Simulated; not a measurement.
**Cd3Pd: how the energy converges with the cutoff**

Cd3Pd, I4/mmm, a = 4.142 Å, c = 8.707 Å. The structure is a Materials Project entry; whether it is the stable form wasn't checked. The program: PBE, PAW, cutoff varied, Γ-centred 14×14×14 mesh on 4 atoms, Gaussian smearing 0.10 eV; no spin polarisation. Single points at one geometry, the cutoff alone changed; ΔE is the energy at zero smearing over the run at 600 eV (runs within 0.3 meV/atom of it are left out). The runs up to 350 eV lie under the cutoff recommended for these PAW datasets.

```
cutoff (eV)  ΔE (meV/atom)
        200       12824.19
        250        1594.65
        300         138.87
        350              ?
        420           2.05
```

Task: Assume ΔE falls exponentially with the cutoff, fit y = ln ΔE against x, the cutoff in eV, to the other rows, and predict the missing value.

Result: y = 9.459, 7.374, 4.934, 0.718. Means x = 292.5, y = 5.6212; Σ(Δx)² = 26675, ΣΔxΔy = -1060; the slope is their ratio. y = 17.24 − 0.03973 x, a factor of ten per 58 eV. At 350 eV this gives ΔE = 28.06 meV/atom. The run gave 7.84, a ratio of 3.58. Between neighbouring rows the decay runs from a factor of ten per 40 eV to one per 120 eV, so one exponential is only a rough guide. The fast fall gives way to a slow tail.

Timing: 7 of the runs behind this (PBE single point; inputs of 4 atoms) needed 4.5 to 24 s of wall time each (median 7.6 s), on 2 threads (processor not recorded). The program was a development build.
